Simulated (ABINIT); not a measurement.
# InP (Fm-3m) in ABINIT: settings compared

Aim: see how the results for InP move with the level of theory and the settings. Levels: LDA, PBEsol. Tasks: equation of state.

Everything below comes from runs of ABINIT 10.8.3 (patched build). Logs are shortened: lines on timing, memory, paths and dates and some standing lists are left out, and cuts for length are marked. The log counts tension as positive stress, the text compression.

### 1 The structure

It takes space group Fm-3m (No. 225, cubic). Conventional cell: a = 5.538 Å, b = 5.538 Å, c = 5.538 Å, α = 90.00°, β = 90.00°, γ = 90.00°. Around In (site symmetry m-3m) lie 6 P at 2.77 Å. Around P (site symmetry m-3m) lie 6 In at 2.77 Å.

Measurements of this composition are mostly on another form, of space group No. 216.

### 2 Equation of state, LDA

run.abi

```
# Datasets: one volume each
ndtset 7
getwfk -1
scalecart1 3*0.9795861087
scalecart2 3*0.9864848297
scalecart3 3*0.9932883884
scalecart4 3*1.0000000000
scalecart5 3*1.0066227096
scalecart6 3*1.0131594038
scalecart7 3*1.0196128224

# Pseudopotentials
pp_dirpath "./"
pseudos "In.LDA_PW-JTH.xml, P.LDA_PW-JTH.xml"

# Structure
acell 7.3996432841 7.3996432841 7.3996432841
rprim
     0.0000000000     0.7071067812     0.7071067812
     0.7071067812     0.0000000000     0.7071067812
     0.7071067812     0.7071067812     0.0000000000
ntypat 2
znucl 49 15
natom 2
typat 1 2
xred
     0.0000000000     0.0000000000     0.0000000000
     0.5000000000     0.5000000000     0.5000000000

# Plane-wave basis
ecut 22.0
pawecutdg 44.0

# k points
kptopt 1
ngkpt 8 8 8
nshiftk 1
shiftk 0.0 0.0 0.0

# Exchange and correlation
ixc 7

# Bands and occupations
nband 13
occopt 3
tsmear 0.00183747

# SCF cycle
nstep 100
tolvrs 1.0e-9

# Output
iomode 3
prtwf 1
prtden 0
prteig 0
prtebands 0
```

Potentials or basis: JTH PAW LDA v2.0.

On the command line:

```
$ abinit run.abi > log 2>&1
```

run.abo:

```text
.Version 10.8.3 of ABINIT
 DATASET    1 : space group Fm -3 m (#225); Bravais cF (face-center cubic)
================================================================================
 Values of the parameters that define the memory need for DATASET  1.
     intxc =       0    ionmov =       0      iscf =      17    lmnmax =      18
     lnmax =       6     mgfft =      32  mpssoang =       3    mqgrid =    3001
     natom =       2  nloc_mem =       2    nspden =       1   nspinor =       1
    nsppol =       1      nsym =      48    n1xccc =       1    ntypat =       2
    occopt =       3   xclevel =       1
       mpw =        1338          nfft =       32768          nkpt =          29
 PAW method is used; the additional fine FFT grid is defined by:
   mgfftf=        45    nfftf =     91125
================================================================================
================================================================================
[... 71 lines left out ...]
 DATASET    7 : space group Fm -3 m (#225); Bravais cF (face-center cubic)
================================================================================
 Values of the parameters that define the memory need for DATASET  7.
     intxc =       0    ionmov =       0      iscf =      17    lmnmax =      18
     lnmax =       6     mgfft =      32  mpssoang =       3    mqgrid =    3001
     natom =       2  nloc_mem =       2    nspden =       1   nspinor =       1
    nsppol =       1      nsym =      48    n1xccc =       1    ntypat =       2
    occopt =       3   xclevel =       1
       mpw =        1514          nfft =       32768          nkpt =          29
 PAW method is used; the additional fine FFT grid is defined by:
   mgfftf=        48    nfftf =    110592
================================================================================
================================================================================

--------------------------------------------------------------------------------
------------- Echo of variables that govern the present computation ------------
--------------------------------------------------------------------------------
 -outvars: echo values of preprocessed input variables --------
            acell      7.3996432841E+00  7.3996432841E+00  7.3996432841E+00 Bohr
              amu      1.14820000E+02  3.09737620E+01
             ecut      2.20000000E+01 Hartree
           getwfk          -1
              ixc           7
           jdtset        1    2    3    4    5    6    7
         kptrlatt        8    0    0      0    8    0      0    0    8
          kptrlen1     5.79887022E+01
          kptrlen2     5.83970868E+01
          kptrlen3     5.87998380E+01
          kptrlen4     5.91971463E+01
          kptrlen5     5.95891918E+01
          kptrlen6     5.99761454E+01
          kptrlen7     6.03581694E+01
            natom           2
[... 80 lines left out ...]

 chkinp: Checking input parameters for consistency, jdtset=   2.
[... 40 lines left out ...]
 getcut: wavevector=  0.0000  0.0000  0.0000  ngfft=  45  45  45
         ecut(hartree)=     44.000   => boxcut(ratio)=   2.03286

--- Pseudopotential description ------------------------------------------------
- pspini: atom type   1  psp file is ./In.LDA_PW-JTH.xml
 Pseudopotential format is: paw10
 basis_size (lnmax)=  6 (lmn_size= 18), orbitals=   0   0   1   1   2   2
 Spheres core radius: rc_sph= 2.50644782
 Shapefunction is BESSEL type: shapef(r,l)=aa(1,l)*jl(q(1,l)*r)+aa(2,l)*jl(q(2,l)*r)
 Radius for shape functions =  1.40569481
 Compensation charge density is not taken into account in XC energy/potential

- pspini: atom type   2  psp file is ./P.LDA_PW-JTH.xml
 Pseudopotential format is: paw10
 basis_size (lnmax)=  4 (lmn_size=  8), orbitals=   0   0   1   1
 Spheres core radius: rc_sph= 1.60765221
 Shapefunction is SIN type: shapef(r)=[sin(pi*r/rshp)/(pi*r/rshp)]**2
 Radius for shape functions =  1.60765221
 Compensation charge density is not taken into account in XC energy/potential

   4.46325274E+02                                ecore*ucvol(ha*bohr**3)
--------------------------------------------------------------------------------

================================================================================

--- !BeginCycle
iteration_state: {dtset: 1, }
solver: {iscf: 17, nstep: 100, nline: 4, wfoptalg: 10, }
tolerances: {tolvrs: 1.00E-09, }
...
[... 1227 lines left out ...]
-Cartesian components of stress tensor (GPa)         [Pressure= -8.2010E+00 GPa]
- sigma(1 1)=  8.20095791E+00  sigma(3 2)=  0.00000000E+00
- sigma(2 2)=  8.20095791E+00  sigma(3 1)=  0.00000000E+00
- sigma(3 3)=  8.20095791E+00  sigma(2 1)=  0.00000000E+00

== END DATASET(S) ==============================================================
================================================================================

 -outvars: echo values of variables after computation  --------
            acell      7.3996432841E+00  7.3996432841E+00  7.3996432841E+00 Bohr
           etotal1    -6.4888343511E+01
           etotal2    -6.4888099720E+01
           etotal3    -6.4887534422E+01
           etotal4    -6.4886684647E+01
           etotal5    -6.4885580766E+01
           etotal6    -6.4884263508E+01
           etotal7    -6.4882764342E+01
            fcart1    -0.0000000000E+00 -0.0000000000E+00 -0.0000000000E+00
                      -0.0000000000E+00 -0.0000000000E+00 -0.0000000000E+00
            fcart2    -0.0000000000E+00 -0.0000000000E+00 -0.0000000000E+00
                      -0.0000000000E+00 -0.0000000000E+00 -0.0000000000E+00
            fcart3    -0.0000000000E+00 -0.0000000000E+00 -0.0000000000E+00
                      -0.0000000000E+00 -0.0000000000E+00 -0.0000000000E+00
            fcart4    -0.0000000000E+00 -0.0000000000E+00 -0.0000000000E+00
                      -0.0000000000E+00 -0.0000000000E+00 -0.0000000000E+00
            fcart5    -0.0000000000E+00 -0.0000000000E+00 -0.0000000000E+00
                      -0.0000000000E+00 -0.0000000000E+00 -0.0000000000E+00
[... 38 lines left out ...]
                       0.0000000000E+00  0.0000000000E+00  0.0000000000E+00
           xangst1     0.0000000000E+00  0.0000000000E+00  0.0000000000E+00
                       2.7123113219E+00  2.7123113219E+00  2.7123113219E+00
           xangst2     0.0000000000E+00  0.0000000000E+00  0.0000000000E+00
                       2.7314127352E+00  2.7314127352E+00  2.7314127352E+00
           xangst3     0.0000000000E+00  0.0000000000E+00  0.0000000000E+00
                       2.7502506598E+00  2.7502506598E+00  2.7502506598E+00
           xangst4     0.0000000000E+00  0.0000000000E+00  0.0000000000E+00
                       2.7688339982E+00  2.7688339982E+00  2.7688339982E+00
           xangst5     0.0000000000E+00  0.0000000000E+00  0.0000000000E+00
                       2.7871711817E+00  2.7871711817E+00  2.7871711817E+00
           xangst6     0.0000000000E+00  0.0000000000E+00  0.0000000000E+00
                       2.8052702028E+00  2.8052702028E+00  2.8052702028E+00
           xangst7     0.0000000000E+00  0.0000000000E+00  0.0000000000E+00
                       2.8231386476E+00  2.8231386476E+00  2.8231386476E+00
             xred      0.0000000000E+00  0.0000000000E+00  0.0000000000E+00
                       5.0000000000E-01  5.0000000000E-01  5.0000000000E-01
 Calculation completed.
```

It took 70 s on 1 thread of Arm Neoverse V2, shared host; peak memory 0.13 GiB.

What came out:

```
Equilibrium volume : 19.88 Å³/atom (rough: see the caveat)
Bulk modulus       : 92 GPa (rough)
```

Energy against volume, from the lowest point:
```tsv
volume (Å³/atom)	energy (meV/atom)
19.953	0.00
20.378	3.32
20.803	11.01
21.227	22.57
21.652	37.59
22.076	55.51
22.501	75.91
```

Caveat: pressures at fixed basis lie under the slope of the energies; the minimum lies near or beyond the end of the volumes run.

### 3 Equation of state, PBEsol

run.abi, as its differences from that of step 2:

```diff
@@ -13,3 +13,3 @@
 pp_dirpath "./"
-pseudos "In.LDA_PW-JTH.xml, P.LDA_PW-JTH.xml"
+pseudos "In.GGA_PBE-JTH.xml, P.GGA_PBE-JTH.xml"
 
@@ -32,2 +32,3 @@
 pawecutdg 44.0
+pawxcdev 0
 
@@ -40,3 +41,3 @@
 # Exchange and correlation
-ixc 7
+ixc -116133
```

Potentials or basis: JTH PAW PBE v2.0.

On the command line:

```
$ abinit run.abi > log 2>&1
```

It took 1.7 min on 1 thread of Arm Neoverse V2, shared host; peak memory 0.15 GiB.

Results (log left out):

```
Equilibrium volume                      : 20.35 Å³/atom
Bulk modulus                            : 86 GPa
Pressure derivative of the bulk modulus : 5.1 (rough: it moves with the points fitted)
```

Energy against volume, from the lowest point:
| volume (Å³/atom) | energy (meV/atom) |
| --- | --- |
| 19.953 | 2.06 |
| 20.378 | 0.00 |
| 20.803 | 2.58 |
| 21.227 | 9.28 |
| 21.652 | 19.67 |
| 22.076 | 33.27 |
| 22.501 | 49.58 |

Caveat: pressures at fixed basis lie under the slope of the energies; the PAW data sets were made with another functional, which shifts forces and pressure a little.

### 4 For comparison

An earlier run on the cell as given: functional PBE; potentials or basis JTH PAW PBE v2.0; cutoff 599 eV; k mesh 8 × 8 × 8; occupations fermi-dirac, width 0.05 eV; no spin polarisation.

- Pressure: -0.1 GPa
- Band gap on the k mesh: none (metal or under the smearing width)
- Valence electrons inside the program's atomic spheres: In 11.09; P 1.55
